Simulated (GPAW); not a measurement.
Runs of GPAW 26.7.0 on SiC (Moissanite). It takes space group P6_3mc (No. 186, hexagonal). Conventional cell: a = 3.076 Å, b = 3.076 Å, c = 5.048 Å, α = 90.00°, β = 90.00°, γ = 120.00°. Si (site symmetry 3m) has 4 C at 1.87 to 1.94 Å as nearest neighbours. C (site symmetry 3m) has 4 Si at 1.87 to 1.94 Å as nearest neighbours. 

```csv
task,level,potentials or basis,cell,k mesh,cutoff (eV),band path,band points,eigensolver,convergence,supercell,gap on the mesh (eV),pressure (GPa),relaxed volume (Å³/atom),largest force (eV/Å)
band structure,vdW-DF,"GPAW PAW data sets (gpaw-data 1.2.1), pw",as given,7 × 7 × 4,800,"GMKGALHA,LM,KH",100,-,-,-,-,-,-,0.80
phonons,OLYP,"PAW data sets generated in the run's folder for this functional, pw",relaxed,10 × 10 × 5,680,-,-,davidson,density=1e-06 eigenstates=1e-09,1 × 1 × 1,2.59,0.0,-,-
relaxation of cell and atoms,revPBE+D4,"the program's PAW data sets (release 1.2.1) made for this functional, pw",relaxed,7 × 7 × 4,800,-,-,-,-,-,2.59,0.0,(a),0.01
relaxation of cell and atoms,PBE+D4,"GPAW PAW data sets (gpaw-data 1.2.1), pw",relaxed,7 × 7 × 4,800,-,-,-,-,-,2.59,0.0,10.36,0.02
band structure,GLLB-SC,"the program's PAW data sets (release 1.2.1) made for this functional, pw",as given,7 × 7 × 4,800,"GMKGALHA,LM,KH",100,-,-,-,3.88,-,-,-
```

Alike in all rows: no spin polarisation; smearing fermi-dirac 0.05 eV.

Task: Estimate the missing entries.

Result: (a) 10.25.

Caveats: an odd mesh through Γ misses points on the zone boundary, where band edges often lie (some runs); the real-space grid changes only in steps as the cell moves (some runs); the PAW data sets were made with another functional, which shifts forces and pressure a little (some runs); the cutoff is short for stress and forces, so pressures can be off by a GPa or more (some runs); the LO-TO splitting is left out (some runs); the GLLB-SC gap is the Kohn-Sham gap of the path plus the derivative discontinuity (some runs); a model potential gives levels but no total energy (some runs).

Wall time of the runs: vdW-DF band structure (4 atoms), 2 min; GLLB-SC band structure (4 atoms), 2.2 min; revPBE+D4 cell relaxation (4 atoms), 4.7 min; PBE+D4 cell relaxation (4 atoms), 7.1 min; OLYP phonon run, 19 min. They ran on one thread of Arm Neoverse N1. The times give a sense of scale, and aren't a controlled comparison. The hosts were shared with other jobs.
